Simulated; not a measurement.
MnAu under changes of volume

One of the cells (16.827 Å³/atom); the others are scaled copies at fixed shape and fractional positions:

```xyz
2
Lattice="3.1887 0.0000 0.0000 0.0000 3.1887 0.0000 0.0000 0.0000 3.3099" Properties=species:S:1:pos:R:3 pbc="T T T"
Au    0.0000    0.0000    0.0000
Mn    1.5944    1.5944    1.6549
```

The cell comes from a database or a generator and needn't be the stable form of this composition.

```yaml
Program: an electronic-structure code
Functional: LDA
Potentials_or_basis: built-in PAW
Cutoff: "420 eV (not typed: the program's choice for these potentials)"
k_mesh: 8 × 8 × 8
Occupations: fermi-dirac, width 0.05 eV
Spin: collinear spin, ferromagnetic start
Starting_moments: "[0.0, 4.0] μB"
```

```tsv
volume (Å³/atom)	energy over the lowest point (meV/atom)	pressure (GPa)	moment (μB per cell)
15.818	0.00	-7.3	3.89
16.154	18.00	-9.7	3.92
16.491	40.47	-11.6	3.97
16.827	66.51	-13.1	4.02
17.164	95.46	-14.5	4.08
17.500	127.07	-15.7	4.12
17.837	?	?	?
```

Problem. What does the run at 17.837 Å³/atom give?

Solution. Energy over the lowest point 161.17 meV/atom; pressure -16.8 GPa; moment 4.16 μB per cell.

Worked out: A Birch-Murnaghan fit of order 3 (a polynomial in V^(-2/3)) to the other rows has no minimum within the range. It gives 160.72 meV/atom at 17.837 Å³/atom, against the run's 161.17, and -dE/dV = -16.4 GPa, against -16.8. A parabola through the other rows of the moment, of slope 0.176 μB per Å³/atom there, extrapolates to 4.18 μB, against the run's 4.16.

Energies are extrapolated to zero smearing.

Caveats: the PAW data sets come from PBE, with cores solved anew for the run's functional, which leaves a small shift of forces and pressure.

Cost: 7 timed runs behind this (LDA single point; inputs of 2 atoms) needed 11 to 17 s of wall time each (median 14 s), on 2 threads of Intel Xeon at 2.5 GHz (Skylake/Cascade Lake). Launch command: `dft run input.yaml --threads 2 --pin off --max-ram 5632MiB --backend cpu --events-out ev --progress --plain --runs-dir out`. The hosts were shared with other jobs. The program was a development build.
